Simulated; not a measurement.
## Quadrupolar parameters in Zn₄Si₂H₂O₉

The cell is a computed structure from the Materials Project (it need not be an observed phase).

```
Zn Si H O
1.0
     4.86767   -5.50505    0.00000
     4.86767    5.50505    0.00000
    -2.75796    0.00000    4.40851
Zn Si H O
4 2 2 9
Direct
  0.63163 0.94474 0.78873
  0.36757 0.04587 0.20003
  0.04587 0.36757 0.20003
  0.94474 0.63163 0.78873
  0.85537 0.14176 0.50555
  0.14176 0.85537 0.50555
  0.56609 0.56609 0.59375
  0.32767 0.32767 0.58049
  0.83742 0.15774 0.19177
  0.15774 0.83742 0.19177
  0.63246 0.04224 0.47559
  0.36619 0.96473 0.79488
  0.96473 0.36619 0.79488
  0.04224 0.63246 0.47559
  0.68424 0.68424 0.73224
  0.31286 0.31286 0.37895
  0.00042 0.00042 0.59620
```

Atom numbers follow the list; atoms alike are taken as one site, whose name carries the number of the first.

Method: Kohn–Sham DFT, PBE, plane waves and PAW, scalar-relativistic, 420 eV cutoff, Γ-centred 3×3×5 k-points, Fermi–Dirac smearing 0.02 eV.

C_Q = eQV_zz/h, which is 24.18 MHz for Q = 1 b and V_zz = 10²¹ V/m²; η = (V_xx − V_yy)/V_zz. Directions are in the Cartesian axes of the cell vectors above, for the atom listed; none is given where the gradient is under 0.02 or η is above 0.95.

| site | first atom | first shell | V_zz (10²¹ V/m²) | η | direction of V_zz (x, y, z) |
| --- | --- | --- | --- | --- | --- |
| Zn1 | 1 | 4 O at 1.94–2.00 Å; also 1 O at 3.23 Å | -3.86 | 0.29 | 0.42 0.91 0.05 |
| Zn2 | 2 | 4 O at 1.97–2.01 Å; also 1 O at 3.22 Å | -2.07 | 0.61 | -0.18 0.79 0.59 |
| Si | 5 | 4 O at 1.64–1.65 Å | 1.28 | 0.31 | 0.24 0.96 -0.16 |
| H7 | 7 | 1 O at 0.98 Å; also 1 O at 2.10 Å | 3.75 | 0.09 | 0.78 0.00 0.62 |
| H8 | 8 | 1 O at 0.98 Å | 4.07 | 0.05 | -0.42 0.00 0.91 |
| O9 | 9 | 1 Si at 1.64 Å, 2 Zn at 2.00–2.01 Å | -7.43 | 0.38 | -0.05 1.00 0.04 |
| O11 | 11 | 1 Si at 1.64 Å, 2 Zn at 1.98–2.00 Å | -7.81 | 0.29 | 0.31 0.71 0.64 |
| O12 | 12 | 1 Si at 1.65 Å, 2 Zn at 1.97–1.98 Å | -7.55 | 0.31 | 0.71 0.70 0.00 |
| O15 | 15 | 1 H at 0.98 Å, 2 Zn at 1.94 Å | -12.21 | 0.76 | -0.58 0.00 0.81 |
| O16 | 16 | 1 H at 0.98 Å, 2 Zn at 2.01 Å; also 1 H at 2.10 Å | 10.99 | 0.79 | -0.35 0.00 0.94 |
| O17 | 17 | 2 Si at 1.64 Å, angle 147°; also 4 Zn at 3.22–3.23 Å | 9.09 | 0.33 | 0.00 1.00 0.00 |

At O9, O11 and O12 V_zz stands upright on the plane through its three neighbours (within 2°) in each case. At H7 and H8 V_zz points along its bond to O (within 1°) in each case. At O17 V_zz runs parallel to the line that joins its two neighbours (within 1°).

The largest force is 0.3 eV/Å, so the atoms aren't at the calculated equilibrium and relaxing them would move these values.

The run took 21 s of wall time (21 s of CPU time) and 0.58 GiB at its peak, on 1 thread of Intel Xeon 6975P-C (Granite Rapids) (x86_64; 24 cores open to the job, memory cap 2.5 GiB, no GPU), a shared host with a load of 0.5 a core.
